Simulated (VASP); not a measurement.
CaSn:

```xyz
4
Lattice="2.4138 -5.7537 0.0000 2.4138 5.7537 0.0000 0.0000 0.0000 4.3832" Properties=species:S:1:pos:R:3 pbc="T T T"
Sn    2.4138   -0.9706    1.0958
Sn    2.4138    0.9706    3.2874
Ca    2.4138   -4.2196    1.0958
Ca    2.4138    4.2196    3.2874
```

The cell is a database's computed one.

```yaml
Program: VASP 6.6.1
Task: single point
Functional: PBE
Potentials_or_basis: VASP PAW PBE potentials, release 64 (Sn_d, Ca_sv)
Cutoff: 520 eV
k_mesh: 6 × 6 × 6
Occupations: fermi-dirac, width 0.05 eV
Spin: no spin polarisation
```

On this cell: pressure 0.5 GPa; largest force 0.157 eV/Å; band gap on the k mesh none (metal or under the smearing width).

The same run follows on a disturbed copy (atoms moved at random, drawn with an rms of 0.05 Å):

```
Sn Ca
1.0
     2.41376   -5.75365    0.00000
     2.41376    5.75365    0.00000
     0.00000    0.00000    4.38321
Sn Ca
2 2
Direct
  0.59767 0.42451 0.26407
  0.41594 0.58636 0.75583
  0.87349 0.14131 0.25798
  0.13868 0.86899 0.75165
```

Task: What changes?

Result: The energy (extrapolated to zero smearing) moves by +1.7 meV/atom; pressure 0.4 GPa; largest force 0.262 eV/Å; band gap on the k mesh none (metal or under the smearing width).

Forces on the atoms (eV/Å):
```
Sn  -0.096  0.045 -0.240
Sn   0.081 -0.032  0.144
Ca  -0.082 -0.046 -0.033
Ca   0.097  0.033  0.129
```

Stress tensor (GPa, compression positive):
```
-0.01  0.00  0.03
 0.00  0.74  0.21
 0.03  0.21  0.46
```

Of two timed runs behind this (PBE single point; inputs of 4 atoms), the shorter took 2.9 min of wall time and the longer 4.3 min, on one MPI rank of Intel Xeon 6975P-C (Granite Rapids). Launch command: `mpirun -np 1 vasp_std > vasp.out`. The hosts were shared, so the times are rough.
